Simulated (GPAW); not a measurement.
# Si (Fd-3m) in GPAW: further runs

One crystal, Si, is run at these levels: PBE, LDA, HSEsol; tasks: single point.

Everything below comes from runs of GPAW 26.7.0. Logs are shortened: lines on timing, memory, paths and dates and some standing lists are left out, and cuts for length are marked. The log counts tension as positive stress, the text compression.

## Step 1: Starting point

It takes space group Fd-3m (No. 227, cubic). The conventional cell has a = 5.444 Å, b = 5.444 Å, c = 5.444 Å, α = 90.00°, β = 90.00°, γ = 90.00°. Si (site symmetry -43m) is surrounded by 4 Si at 2.36 Å.

## Step 2: Single point, PBE

The input, run.py:

```python
from ase.dft.bandgap import bandgap
from ase.io import read, write
from ase.units import GPa
from gpaw import GPAW, PW

atoms = read('Si.xyz')

calc = GPAW(mode=PW(400),
            xc='PBE',
            kpts={'size': (7, 7, 7), 'gamma': True},
            occupations={'name': 'fermi-dirac', 'width': 0.05},
            nbands=11,
            maxiter=120,
            txt='gpaw.txt')
atoms.calc = calc
energy = atoms.get_potential_energy()
forces = atoms.get_forces()
stress = atoms.get_stress()
calc.write('gs.gpw')
write('result.traj', atoms)
print(f'Energy: {energy:.6f} eV')
print('Forces (eV/A):')
print(forces.round(4))
print('Stress (GPa):', (stress / GPa).round(3))
print('Fermi level:', round(calc.get_fermi_level(), 4), 'eV')
print(f'Gap: {bandgap(calc)[0]:.4f} eV, direct: {bandgap(calc, direct=True)[0]:.4f} eV')
```

The input, Si.xyz:

```xyz
2
Lattice="0.0000000000 2.7218511865 2.7218511865 2.7218511865 0.0000000000 2.7218511865 2.7218511865 2.7218511865 0.0000000000" Properties=species:S:1:pos:R:3 pbc="T T T"
Si     2.7218511865      2.7218511865      2.7218511865
Si     4.0827767798      4.0827767798      4.0827767798
```

Potentials or basis: GPAW PAW data sets (gpaw-data 1.2.1), pw.

Launch:

```sh
> OMP_NUM_THREADS=1 python run.py
```

gpaw.txt:

```text
__  _  _
 | _ |_)|_||  |
 |__||  | ||/\| - 26.7.0

Input parameters:
  mode=PW(ecut=400.0),
  kpts=MonkhorstPack(size=(7, 7, 7), gamma=True),
  maxiter=120,
  nbands=11,
  occupations=Occupations(name='fermi-dirac', width=0.05),
  xc=XC(name='PBE')

Diagonalizing LCAO Hamiltonian
Converting LCAO to pw mode

           Si

       Si

Atoms  # Å, Bohr magnetons
|   | symbol |        x |        y |        z |    initial magnetic moments |
|---|--------|----------|----------|----------|-----------------------------|
| 0 |     Si | 2.721851 | 2.721851 | 2.721851 | ( 0.0000,  0.0000,  0.0000) |
| 1 |     Si | 4.082777 | 4.082777 | 4.082777 | ( 0.0000,  0.0000,  0.0000) |

Unit cell  # Å
| periodic |        x |        y |        z |  lengths |    angles |
|----------|----------|----------|----------|----------|-----------|
|      yes | 0.000000 | 2.721851 | 2.721851 | 3.849279 | 60.000000 |
|      yes | 2.721851 | 0.000000 | 2.721851 | 3.849279 | 60.000000 |
|      yes | 2.721851 | 2.721851 | 0.000000 | 3.849279 | 60.000000 |

Number of symmetries: 24
Symmetry operations  # r_c * U_cc + t_c -> r_c
|    | kind |            matrix            |
|----|------|------------------------------|
|  0 |  E   |  1, 0, 0,  0, 1, 0,  0, 0, 1 |
|  1 |  σ   |  1, 0, 0,  0, 0, 1,  0, 1, 0 |
|  2 |  σ   |  1, 0,-1,  0, 1,-1,  0, 0,-1 |
|  3 |  C3  |  1, 0,-1,  0, 0,-1,  0, 1,-1 |
|  4 |  C3  |  1,-1, 0,  0,-1, 1,  0,-1, 0 |
|  5 |  σ   |  1,-1, 0,  0,-1, 0,  0,-1, 1 |
|  6 |  σ   |  0, 1, 0,  1, 0, 0,  0, 0, 1 |
|  7 |  C3  |  0, 1, 0,  0, 0, 1,  1, 0, 0 |
|  8 |  C2  |  0, 1,-1,  1, 0,-1,  0, 0,-1 |
|  9 |  S4  |  0, 1,-1,  0, 0,-1,  1, 0,-1 |
| 10 |  C3  |  0, 0, 1,  1, 0, 0,  0, 1, 0 |
| 11 |  σ   |  0, 0, 1,  0, 1, 0,  1, 0, 0 |
| 12 |  S4  |  0, 0,-1,  1, 0,-1,  0, 1,-1 |
| 13 |  C3  |  0, 0,-1,  0, 1,-1,  1, 0,-1 |
| 14 |  S4  |  0,-1, 1,  1,-1, 0,  0,-1, 0 |
| 15 |  C2  |  0,-1, 1,  0,-1, 0,  1,-1, 0 |
| 16 |  C3  |  0,-1, 0,  1,-1, 0,  0,-1, 1 |
| 17 |  S4  |  0,-1, 0,  0,-1, 1,  1,-1, 0 |
| 18 |  S4  | -1, 1, 0, -1, 0, 1, -1, 0, 0 |
| 19 |  C3  | -1, 1, 0, -1, 0, 0, -1, 0, 1 |
| 20 |  C3  | -1, 0, 1, -1, 1, 0, -1, 0, 0 |
| 21 |  S4  | -1, 0, 1, -1, 0, 0, -1, 1, 0 |
| 22 |  σ   | -1, 0, 0, -1, 1, 0, -1, 0, 1 |
| 23 |  C2  | -1, 0, 0, -1, 0, 1, -1, 1, 0 |

BZ-sampling:
  Number of BZ points: 343
  Number of IBZ points: 20

  Monkhorst-Pack size: [7, 7, 7]
  Monkhorst-Pack shift: [0, 0, 0]

K-points  # in reciprocal-cell coordinates
|     |                                coordinates |     weight |
|-----|--------------------------------------------|------------|
|   0 | (  0.00000000,   0.00000000,   0.00000000) | 0.00291545 |
|   1 | (  0.14285714,   0.14285714,   0.00000000) | 0.01749271 |
|   2 | (  0.14285714,   0.14285714,   0.14285714) | 0.02332362 |
|   3 | (  0.28571429,   0.14285714,   0.14285714) | 0.03498542 |
|   4 | (  0.28571429,   0.28571429,   0.00000000) | 0.01749271 |
|   5 | (  0.28571429,   0.28571429,   0.14285714) | 0.06997085 |
|   6 | (  0.28571429,   0.28571429,   0.28571429) | 0.02332362 |
|   7 | (  0.42857143,  -0.28571429,  -0.28571429) | 0.03498542 |
|   8 | (  0.42857143,   0.28571429,  -0.42857143) | 0.13994169 |
|   9 | (  0.42857143,   0.28571429,  -0.28571429) | 0.06997085 |
| ... |                                            |            |
|  19 | (  0.42857143,   0.42857143,   0.42857143) | 0.02332362 |

Plane wave coefficients: 748
Cutoff: 400.0 eV

Spin-components: 1 (collinear spins)
Bands:           11
Projectors:      10
Spin-degeneracy: 2
Datatype:        complex128

Parallelization:
  kpt:    1
  domain: 1
  band:   1

Density:
  Valence electrons: 8.0
  Components: 1
  Grid points: [18 18 18]
  Charge: 0.0  # |e|

Potential:
  Grid points: [18 18 18]

species:
  Si:
    name:    Silicon
    Z:       14.0
    valence: 4
    core:    10
    charge:  0.0  # [|e|]
    compensation charges:
      type: gauss
      rc: 0.33  # [Å]
      lmax: 2
    cutoffs:
      filter: 1.86  # [Å]
      core: 2.06  # [Å]
    projectors
    | kind |    occ | energy [eV] | rcut [Å] |
    |------|--------|-------------|----------|
    |   3s |  2.000 |     -10.812 |    1.058 |
    |   3p |  2.000 |      -4.081 |    1.058 |
    |    s |        |      16.399 |    1.058 |
    |    p |        |      23.130 |    1.058 |
    |    d |        |       0.000 |    1.058 |

    Using partial waves for Si as LCAO basis

Reference energy: -15772.688500  # eV

eigensolver:
  PPCG
  Converge bands: occupied
  niter=2

density mixing:
  MSR1-Mixer
  Pratt-step length: 0.05
  Maximum mixing coefficient: 0.75
  Old densities: 10
  SVD Regularization: 0.005
  Good broyden scale: 1.0
  Trust region scale: 1.0
  Backstep threshold: 4.0
  History deletion threshold: 6.0
  Fourier metric: weight=20.0, sigma=0.015

occupation numbers:
  Fermi-Dirac:
    width: 0.0500  # eV

poisson solver:
  ecut: 3200.0  # eV

xc functional:
  name: PBE with 2 nearest neighbor stencil

convergence criteria:
- Maximum [total energy] change in last 3 cyles: 0.0005 eV / valence electron
- Maximum integral of absolute [dens]ity change: 0.0001 electrons / valence electron
- Maximum integral of absolute [eigenst]ate change: 4e-08 eV^2 / valence electron
maximum number of iterations: 120

SCF iterations
|iter     | |      energy | eigst |  dens |
|---------|-|-------------|-------|-------|
|iter:   1| |  -10.879523 | -0.09 |       |
|iter:   2| |  -10.870143 | -2.55 | -0.81 |
|iter:   3| |  -10.785996 | -2.25 | -0.83 |
|iter:   4| |  -10.785763 | -3.18 | -1.45 |
|iter:   5| |  -10.785882c| -5.07 | -2.34 |
|iter:   6| |  -10.785888c| -6.68 | -3.29 |
|iter:   7| |  -10.785890c| -7.60c| -3.71 |
|iter:   8| |  -10.785890c| -8.33c| -4.89c|

Converged in 8 steps
Energy contributions relative to reference atoms: (reference = -15772.688500)

Energy contributions:
  Kinetic:          14.867503
  Coulomb:         -13.099293
  Zero:             -0.024112
  External:          0.000000
  Xc:              -12.529963
  Entropy:          -0.000050
  Spinorbit:         0.000000
  ----------------------------
  Free energy:     -10.785915
  Extrapolated:    -10.785890

dipole moment: (3.542435, 3.542435, 3.542435)  # |e|*Ang

Fermi level: 5.521
Eigenvalues  # (at kpt = [0.000, 0.000, 0.000])
| band index |      eig [eV] | occ [0-2] |
|------------|---------------|-----------|
|          0 |        -6.670 |     2.000 |
|          1 |         5.247 |     1.992 |
|          2 |         5.247 |     1.992 |
|          3 |         5.247 |     1.992 |
|          4 |         7.802 |     0.000 |
|          5 |         7.802 |     0.000 |
|          6 |         7.802 |     0.000 |
|          7 |         8.526 |     0.000 |
|          8 |        12.961 |     0.000 |
|          9 |        12.961 |     0.000 |
|         10 |        13.202 |     0.000 |

Gap: 0.582 eV
Transition (v -> c):
  (s=0, k=0, n=3, [0.00, 0.00, 0.00]) -> (s=0, k=16, n=4, [0.43, 0.43, 0.00])
Direct/indirect transitions are different
Direct gap: 2.554 eV
Transition at: (s=0, k=0, n=3, [0.00, 0.00, 0.00])

Forces  # eV/Ang
|        x |        y |        z |
|----------|----------|----------|
| -0.00000 | -0.00000 | -0.00000 |  # Si   0
| -0.00000 | -0.00000 | -0.00000 |  # Si   1

Stress tensor  # eV/Ang^3
|         x |         y |         z |
|-----------|-----------|-----------|
| -0.010132 |  0.000000 |  0.000000 |
|  0.000000 | -0.010132 |  0.000000 |
|  0.000000 |  0.000000 | -0.010132 |

# Writing to gs.gpw (mode='')
```

Wall time 4.5 s (1 thread of Arm Neoverse V1, shared host); peak memory 0.12 GiB.

These settings aren't checked as converged: the numbers below hold their error.

What came out:

```yaml
Free_energy: -10.7859 eV
Pressure: 1.6 GPa
Band_gap_on_the_k_mesh: 0.58 eV, indirect (least direct gap 2.55 eV)
```

Caveat: the cutoff is short for stress and forces, so pressures can be off by a GPa or more; an odd mesh through Γ misses points on the zone boundary, where band edges often lie.

(Continued in part 2 of 2.)
